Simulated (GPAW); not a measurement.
# ScAs (Fm-3m) in GPAW: single point with PBE

Aim: the single point of ScAs with PBE.

All numbers are computed with GPAW 26.7.0; they aren't measurements. Logs are shortened: lines on timing, memory, paths and dates and some standing lists are left out, and cuts for length are marked. The log counts tension as positive stress, the text compression.

**1. The crystal as given**

Symmetry: Fm-3m, No. 225, cubic system. Conventional cell: a = 5.464 Å, b = 5.464 Å, c = 5.464 Å, α = 90.00°, β = 90.00°, γ = 90.00°. As (site symmetry m-3m) is surrounded by 6 Sc at 2.73 Å. Sc (site symmetry m-3m) is surrounded by 6 As at 2.73 Å.

**2. Single point, PBE**

Input file ScAs.xyz:

```xyz
2
Lattice="0.0000000000 2.7320000000 2.7320000000 2.7320000000 0.0000000000 2.7320000000 2.7320000000 2.7320000000 0.0000000000" Properties=species:S:1:pos:R:3 pbc="T T T"
As     2.7320000000      2.7320000000      2.7320000000
Sc     0.0000000000      0.0000000000      0.0000000000
```

Potentials or basis: GPAW PAW data sets (gpaw-data 1.2.1), pw.

Command:

```bash
$ OMP_NUM_THREADS=1 gpaw run ScAs.xyz -p 'mode=PW(600),xc=PBE,kpts={size:(8,8,8),gamma:True},occupations={name:fermi-dirac,width:0.05},nbands=18,convergence={density:1e-05,energy:1e-05},maxiter=150,txt=gpaw.txt' --properties efs -w gs.gpw
```

Output:

```text
__  _  _
 | _ |_)|_||  |
 |__||  | ||/\| - 26.7.0

Input parameters:
  mode=PW(ecut=600.0),
  convergence={'density': 1e-05, 'energy': 1e-05},
  kpts=MonkhorstPack(size=[8, 8, 8], gamma=True),
  maxiter=150,
  nbands=18,
  occupations=Occupations(name='fermi-dirac', width=0.05),
  xc=XC(name='PBE')

Diagonalizing LCAO Hamiltonian
Converting LCAO to pw mode

                As

       Sc

Atoms  # Å, Bohr magnetons
|   | symbol |        x |        y |        z |    initial magnetic moments |
|---|--------|----------|----------|----------|-----------------------------|
| 0 |     As | 2.732000 | 2.732000 | 2.732000 | ( 0.0000,  0.0000,  0.0000) |
| 1 |     Sc | 0.000000 | 0.000000 | 0.000000 | ( 0.0000,  0.0000,  0.0000) |

Unit cell  # Å
| periodic |        x |        y |        z |  lengths |    angles |
|----------|----------|----------|----------|----------|-----------|
|      yes | 0.000000 | 2.732000 | 2.732000 | 3.863631 | 60.000000 |
|      yes | 2.732000 | 0.000000 | 2.732000 | 3.863631 | 60.000000 |
|      yes | 2.732000 | 2.732000 | 0.000000 | 3.863631 | 60.000000 |

Number of symmetries: 48
Symmetry operations  # r_c * U_cc + t_c -> r_c
|    | kind |            matrix            |
|----|------|------------------------------|
|  0 |  σ   |  1, 0, 0,  1, 0,-1,  1,-1, 0 |
|  1 |  C2  |  1, 0, 0,  1,-1, 0,  1, 0,-1 |
|  2 |  E   |  1, 0, 0,  0, 1, 0,  0, 0, 1 |
|  3 |  σ   |  1, 0, 0,  0, 0, 1,  0, 1, 0 |
|  4 |  C4  |  1, 0,-1,  1, 0, 0,  1,-1, 0 |
|  5 |  S6  |  1, 0,-1,  1,-1, 0,  1, 0, 0 |
|  6 |  σ   |  1, 0,-1,  0, 1,-1,  0, 0,-1 |
|  7 |  C3  |  1, 0,-1,  0, 0,-1,  0, 1,-1 |
|  8 |  S6  |  1,-1, 0,  1, 0, 0,  1, 0,-1 |
|  9 |  C4  |  1,-1, 0,  1, 0,-1,  1, 0, 0 |
| 10 |  C3  |  1,-1, 0,  0,-1, 1,  0,-1, 0 |
| 11 |  σ   |  1,-1, 0,  0,-1, 0,  0,-1, 1 |
| 12 |  σ   |  0, 1, 0,  1, 0, 0,  0, 0, 1 |
| 13 |  C4  |  0, 1, 0,  0, 1,-1, -1, 1, 0 |
| 14 |  C3  |  0, 1, 0,  0, 0, 1,  1, 0, 0 |
| 15 |  S6  |  0, 1, 0, -1, 1, 0,  0, 1,-1 |
| 16 |  C2  |  0, 1,-1,  1, 0,-1,  0, 0,-1 |
| 17 |  σ   |  0, 1,-1,  0, 1, 0, -1, 1, 0 |
| 18 |  S4  |  0, 1,-1,  0, 0,-1,  1, 0,-1 |
| 19 |  C4  |  0, 1,-1, -1, 1, 0,  0, 1, 0 |
| 20 |  C3  |  0, 0, 1,  1, 0, 0,  0, 1, 0 |
| 21 |  σ   |  0, 0, 1,  0, 1, 0,  1, 0, 0 |
| 22 |  S6  |  0, 0, 1,  0,-1, 1, -1, 0, 1 |
| 23 |  C4  |  0, 0, 1, -1, 0, 1,  0,-1, 1 |
| 24 |  S4  |  0, 0,-1,  1, 0,-1,  0, 1,-1 |
| 25 |  C3  |  0, 0,-1,  0, 1,-1,  1, 0,-1 |
| 26 |  C2  |  0, 0,-1,  0,-1, 0, -1, 0, 0 |
| 27 |  S6  |  0, 0,-1, -1, 0, 0,  0,-1, 0 |
| 28 |  S4  |  0,-1, 1,  1,-1, 0,  0,-1, 0 |
| 29 |  C4  |  0,-1, 1,  0, 0, 1, -1, 0, 1 |
| 30 |  C2  |  0,-1, 1,  0,-1, 0,  1,-1, 0 |
| 31 |  σ   |  0,-1, 1, -1, 0, 1,  0, 0, 1 |
| 32 |  C3  |  0,-1, 0,  1,-1, 0,  0,-1, 1 |
| 33 |  S6  |  0,-1, 0,  0, 0,-1, -1, 0, 0 |
| 34 |  S4  |  0,-1, 0,  0,-1, 1,  1,-1, 0 |
| 35 |  C2  |  0,-1, 0, -1, 0, 0,  0, 0,-1 |
| 36 |  C2  | -1, 1, 0,  0, 1, 0,  0, 1,-1 |
| 37 |  S6  | -1, 1, 0,  0, 1,-1,  0, 1, 0 |
| 38 |  S4  | -1, 1, 0, -1, 0, 1, -1, 0, 0 |
| 39 |  C3  | -1, 1, 0, -1, 0, 0, -1, 0, 1 |
| 40 |  S6  | -1, 0, 1,  0, 0, 1,  0,-1, 1 |
| 41 |  C2  | -1, 0, 1,  0,-1, 1,  0, 0, 1 |
| 42 |  C3  | -1, 0, 1, -1, 1, 0, -1, 0, 0 |
| 43 |  S4  | -1, 0, 1, -1, 0, 0, -1, 1, 0 |
| 44 |  C2  | -1, 0, 0,  0, 0,-1,  0,-1, 0 |
| 45 |  i   | -1, 0, 0,  0,-1, 0,  0, 0,-1 |
| 46 |  σ   | -1, 0, 0, -1, 1, 0, -1, 0, 1 |
| 47 |  C2  | -1, 0, 0, -1, 0, 1, -1, 1, 0 |

BZ-sampling:
  Number of BZ points: 512
  Number of IBZ points: 29

  Monkhorst-Pack size: [8, 8, 8]
  Monkhorst-Pack shift: [0.0625, 0.0625, 0.0625]

K-points  # in reciprocal-cell coordinates
|     |                                coordinates |     weight |
|-----|--------------------------------------------|------------|
|   0 | (  0.00000000,   0.00000000,   0.00000000) | 0.00195312 |
|   1 | (  0.12500000,   0.12500000,   0.00000000) | 0.01171875 |
|   2 | (  0.12500000,   0.12500000,   0.12500000) | 0.01562500 |
|   3 | (  0.25000000,   0.12500000,   0.12500000) | 0.02343750 |
|   4 | (  0.25000000,   0.25000000,   0.00000000) | 0.01171875 |
|   5 | (  0.25000000,   0.25000000,   0.12500000) | 0.04687500 |
|   6 | (  0.25000000,   0.25000000,   0.25000000) | 0.01562500 |
|   7 | (  0.37500000,   0.25000000,  -0.37500000) | 0.04687500 |
|   8 | (  0.37500000,   0.25000000,   0.12500000) | 0.04687500 |
|   9 | (  0.37500000,   0.25000000,   0.25000000) | 0.04687500 |
| ... |                                            |            |
|  28 | (  0.50000000,   0.50000000,   0.50000000) | 0.00781250 |

Plane wave coefficients: 1380
Cutoff: 600.0 eV

Spin-components: 1 (collinear spins)
Bands:           18
Projectors:      11
Spin-degeneracy: 2
Datatype:        complex128

Density:
  Valence electrons: 16.0
  Components: 1
  Grid points: [24 24 24]
  Charge: 0.0  # |e|

Potential:
  Grid points: [24 24 24]

species:
  As:
    name:    Arsenic
    Z:       33.0
    valence: 5
    core:    28
    charge:  0.0  # [|e|]
    compensation charges:
      type: gauss
      rc: 0.33  # [Å]
      lmax: 2
    cutoffs:
      filter: 1.87  # [Å]
      core: 2.96  # [Å]
    projectors
    | kind |    occ | energy [eV] | rcut [Å] |
    |------|--------|-------------|----------|
    |   4s |  2.000 |     -14.487 |    1.058 |
    |   4p |  3.000 |      -5.196 |    1.058 |
    |    s |        |      12.725 |    1.058 |
    |    p |        |      22.016 |    1.058 |
    |    d |        |       0.000 |    1.058 |

    Using partial waves for As as LCAO basis

  Sc:
    name:    Scandium
    Z:       21.0
    valence: 11
    core:    10
    charge:  0.0  # [|e|]
    compensation charges:
      type: gauss
      rc: 0.39  # [Å]
      lmax: 2
    cutoffs:
      filter: 2.14  # [Å]
      core: 1.08  # [Å]
    projectors
    | kind |    occ | energy [eV] | rcut [Å] |
    |------|--------|-------------|----------|
    |   3s |  2.000 |     -55.031 |    1.228 |
    |   4s |  2.000 |      -4.183 |    1.228 |
    |   3p |  6.000 |     -33.625 |    1.281 |
    |   4p |  0.000 |      -1.467 |    1.281 |
    |   3d |  1.000 |      -3.233 |    1.196 |
    |    d |        |      23.979 |    1.196 |

    Using partial waves for Sc as LCAO basis

Reference energy: -82291.856721  # eV

eigensolver:
  PPCG
  Converge bands: occupied
  niter=2

density mixing:
  MSR1-Mixer
  Pratt-step length: 0.05
  Maximum mixing coefficient: 0.75
  Old densities: 10
  SVD Regularization: 0.005
  Good broyden scale: 1.0
  Trust region scale: 1.0
  Backstep threshold: 4.0
  History deletion threshold: 6.0
  Fourier metric: weight=20.0, sigma=0.015

occupation numbers:
  Fermi-Dirac:
    width: 0.0500  # eV

poisson solver:
  ecut: 4800.0  # eV

xc functional:
[... 9 lines left out ...]
|iter     | |      energy | eigst |  dens |
|---------|-|-------------|-------|-------|
|iter:   1| |  -12.310631 | -0.02 |       |
|iter:   2| |  -12.240070 | -1.88 | -1.14 |
|iter:   3| |  -12.088384 | -1.45 | -1.19 |
|iter:   4| |  -12.097419 | -3.11 | -1.66 |
|iter:   5| |  -12.101650 | -3.05 | -1.93 |
|iter:   6| |  -12.101640 | -4.88 | -3.34 |
|iter:   7| |  -12.101640c| -6.78 | -3.93 |
|iter:   8| |  -12.101640c| -7.19 | -4.31 |
|iter:   9| |  -12.101640c| -7.94c| -5.52c|

Converged in 9 steps
Energy contributions relative to reference atoms: (reference = -82291.856721)

Energy contributions:
  Kinetic:          14.382752
  Coulomb:         -14.111185
  Zero:              0.141512
  External:          0.000000
  Xc:              -12.513435
  Entropy:          -0.002569
  Spinorbit:         0.000000
  ----------------------------
  Free energy:     -12.102924
  Extrapolated:    -12.101640

dipole moment: (-14.639421, -14.639421, -14.639421)  # |e|*Ang

Fermi level: 6.899
Eigenvalues  # (at kpt = [0.000, 0.000, 0.000])
| band index |      eig [eV] | occ [0-2] |
|------------|---------------|-----------|
|          0 |       -42.665 |     2.000 |
|          1 |       -21.264 |     2.000 |
|          2 |       -21.264 |     2.000 |
|          3 |       -21.264 |     2.000 |
|          4 |        -4.703 |     2.000 |
|          5 |         7.855 |     0.000 |
|          6 |         7.855 |     0.000 |
|          7 |         7.855 |     0.000 |
|          8 |         7.926 |     0.000 |
|          9 |         7.926 |     0.000 |
|         10 |         7.926 |     0.000 |
|         11 |         8.350 |     0.000 |
|         12 |         8.350 |     0.000 |
|        ... |               |           |
|         17 |        18.317 |     0.000 |

No gap
No difference between direct/indirect transitions

Forces  # eV/Ang
|       x |        y |        z |
|---------|----------|----------|
| 0.00000 |  0.00000 | -0.00000 |  # As   0
| 0.00000 | -0.00000 | -0.00000 |  # Sc   1

Stress tensor  # eV/Ang^3
|         x |         y |         z |
|-----------|-----------|-----------|
| -0.005770 |  0.000000 | -0.000000 |
|  0.000000 | -0.005770 | -0.000000 |
| -0.000000 | -0.000000 | -0.005770 |

# Writing to gs.gpw (mode='')
```

Run time: 12 s. Hardware: 1 thread of Intel Xeon 6975P-C (Granite Rapids), shared host; peak memory 0.16 GiB.

Results:

```yaml
Free_energy: -12.1029 eV
Pressure: 0.9 GPa
Band_gap_on_the_k_mesh: none (metal or under the smearing width)
```

**3. The reference run**

An earlier run on the cell as given: functional PBE; potentials or basis GPAW PAW data sets (gpaw-data 1.2.1); cutoff 600 eV; basis pw; k mesh 8 × 8 × 8; occupations fermi-dirac, width 0.05 eV; no spin polarisation.

* Pressure: 0.9 GPa
* Band gap on the k mesh: none (metal or under the smearing width)
